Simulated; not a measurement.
Point defect: Cr on a B site in BP

Theory: DFT PBE, scalar-relativistic, plane waves, PAW. (420 eV cutoff, 2×2×2 k-mesh, shifted by half a step, Gaussian smearing of 0.01 eV, collinear spin)

Host crystal, relaxed:

```xyz
2
Lattice="0.0000 2.2741 2.2741 2.2741 0.0000 2.2741 2.2741 2.2741 0.0000" Properties=species:S:1:pos:R:3 pbc="T T T"
B     0.0000    0.0000    0.0000
P     1.1370    1.1370    1.1370
```

Supercell of 32 atoms, rows in host cell vectors: 1 -3 1; -3 1 1; 1 1 -3. Atoms relax at the host's cell, keeping the symmetry that the supercell leaves at the site. The cell is small, so energies carry finite-size errors of tenths of an eV. The host's Kohn–Sham gap is 1.25 eV. Atoms are taken from and returned to the elements' standard states. Charged cells are corrected for image charges with the computed static dielectric tensor (mean 9.3) and aligned with the host's potential at far atoms (alignment terms reach 0.59 eV; the program doubts the alignment in some charges, where it is up to 0.59 eV). No band-filling term is added, and the Fermi level counts from the host's valence band top.

Starting moments were lost in some runs.

Defect: Cr on a B site set at (0.000, 0.000, 0.000) of the host cell. Before relaxation its nearest neighbours are 4 P at 1.97 Å.

| charge | E_f at the valence band top (eV) | over the neutral state (eV) | moment (μB) | largest move (Å) | atoms near the site |
| --- | --- | --- | --- | --- | --- |
| +1 | 3.47 | -0.26 | 2.00 | 0.23 | 4 P at 2.20 Å |
| 0 | 3.73 | 0.00 | 1.00 | 0.20 | 4 P at 2.17 Å |
| -1 | 4.64 | 0.91 | 0.00 | 0.17 | 4 P at 2.14 Å |

Among the charges computed the stable one is +1 at the valence band top, changing to 0 at 0.26 eV, changing to -1 at 0.91 eV. In charge 0 the cell has partly filled bands: a level of the defect may be part filled, the carrier may sit in the host's bands, or levels may cross between the k points, so transitions that involve it are doubtful. Without the alignment that the program doubts, the level (0/-1) would lie at 1.50 eV, outside the gap, so these runs don't decide whether the defect changes charge there.

Cost: 7 of the runs behind this (inputs of 2 to 32 atoms) needed 0.82 to 44 s of wall time each (median 17 s), on 1 to 8 threads of Arm Neoverse V1 or Arm Neoverse V2 (where recorded). Of these: PBE single point, 1.7 s on 4 threads; PBE relaxation (3 runs), 32 to 44 s each on 4 threads. Launch command of the longest: `dft run input.yaml --threads 4 --pin off --max-ram 6144MiB --backend cpu --events-out ev --progress --plain --runs-dir out`. The times give a sense of scale, and aren't a controlled comparison. Some machines were shared with other jobs. The program was a development build.
